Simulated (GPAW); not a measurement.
Crystal: Zr.

```
Zr
1.0
     3.23200    0.00000    0.00000
    -1.61600    2.79899    0.00000
     0.00000    0.00000    5.14700
Zr
2
Direct
  0.66667 0.33333 0.75000
  0.33333 0.66667 0.25000
```

- Program: GPAW 26.7.0
- Task: relaxation of cell and atoms
- Functional: BLYP
- Potentials or basis: PAW data sets generated in the run's folder for this functional
- Cutoff: 600 eV
- Basis: pw
- k mesh: 7 × 7 × 4
- Occupations: fermi-dirac, width 0.05 eV
- Spin: no spin polarisation

At the start: pressure 3.2 GPa; volume 23.28 Å³/atom.

Where does the relaxation end?

Over 7 steps the energy falls by 8.8 meV/atom and the volume is 24.10 Å³/atom (+3.5 %); space group P6_3/mmc (No. 194, to 0.05 Å).

Step by step:
| step | energy change (eV) | largest force (eV/Å) | pressure (GPa) | volume (Å³) |
| --- | --- | --- | --- | --- |
| 1 | 0.0000 | 0.0000 | 3.25 | 46.56 |
| 2 | -0.0086 | 0.0000 | 2.25 | 47.03 |
| 3 | -0.0176 | 0.0000 | 0.05 | 48.16 |
| 4 | -0.0176 | 0.0000 | 0.00 | 48.19 |
| 5 | -0.0177 | 0.0000 | -0.02 | 48.20 |
| 6 | -0.0177 | 0.0001 | -0.04 | 48.21 |
| 7 | -0.0177 | 0.0000 | -0.03 | 48.21 |

Final structure:
```
CELL_PARAMETERS angstrom
3.27214 0.00000 0.00000
-1.63607 2.83376 0.00000
0.00000 0.00000 5.19881
ATOMIC_POSITIONS crystal
Zr 0.66667 0.33333 0.75000
Zr 0.33333 0.66667 0.25000
```

Caveat: the real-space grid changes only in steps as the cell moves.

Time and hardware: the BLYP cell relaxation behind this (2 atoms in its input) took 2.3 min of wall time on one thread of Arm Neoverse V1. The host was shared, so the time is rough.
